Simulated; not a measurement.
**ZnCu under compression and expansion**

```yaml
crystal:
  lattice:
    - [2.92055, 0.00000, 0.00000]
    - [0.00000, 2.92055, 0.00000]
    - [0.00000, 0.00000, 2.92055]
  atoms:
    - { symbol: Zn, position: [0.50000, 0.50000, 0.50000] }
    - { symbol: Cu, position: [0.00000, 0.00000, 0.00000] }
```

Conventional cell: a = 2.921 Å, b = 2.921 Å, c = 2.921 Å, α = 90.00°, β = 90.00°, γ = 90.00°. Zn (atom 1) has 8 Cu at 2.53 Å as nearest neighbours. Around Cu (atom 2) lie 8 Zn at 2.53 Å.

Structure from Materials Project entry mp-987 (possibly hypothetical), not relaxed further.

Methods: DFT, r2SCAN, all-electron LAPW, scalar-relativistic; DFT, r2SCAN, PAW with the program's default frozen-core files, scalar-relativistic.

For LAPW: a Γ-centred 12×12×12 k mesh, Fermi–Dirac smearing of 0.05 eV, basis error target 1 meV/atom, no spin polarisation. PAW takes a cutoff of 500 eV at this cell (files made with PBE, cores remade for this functional). The runs share mesh, smearing and spin set-up. Plane-wave (PAW) pressures include the program's estimate of the Pulay term.

The cell above is scaled evenly, with fractional coordinates and shape held.

```
V/V(cell)  V (Å³/atom)  P, LAPW (GPa)  P, PAW (GPa)
   0.9405       11.715           9.33          9.46
   0.9700       12.082           4.22          4.31
   1.0000       12.456          -0.13         -0.08
   1.0300       12.829          -3.77         -3.75
   1.0600       13.203              ?             ?
```

Q: Fill in the row V/V(cell) = 1.0600.

A: P, LAPW (GPa) = -6.82, P, PAW (GPa) = -6.82.

Q: What do Birch–Murnaghan fits to the pressures give?

A: LAPW: V0 = 12.44 Å³/atom, B0 = 133 GPa, B0′ = 4.9; PAW: V0 = 12.45 Å³/atom, B0 = 134 GPa, B0′ = 4.9.

PAW's V0 lies 0.04 % from the all-electron value and its B0 0.6 %. Symmetry fixes shape and coordinates here, so this is the relaxed modulus.

Run times: 10 timed runs behind this (inputs of 2 atoms) needed 4.1 to 16 s of wall time each (median 12 s), on one thread (processor not recorded). The program was a development build.
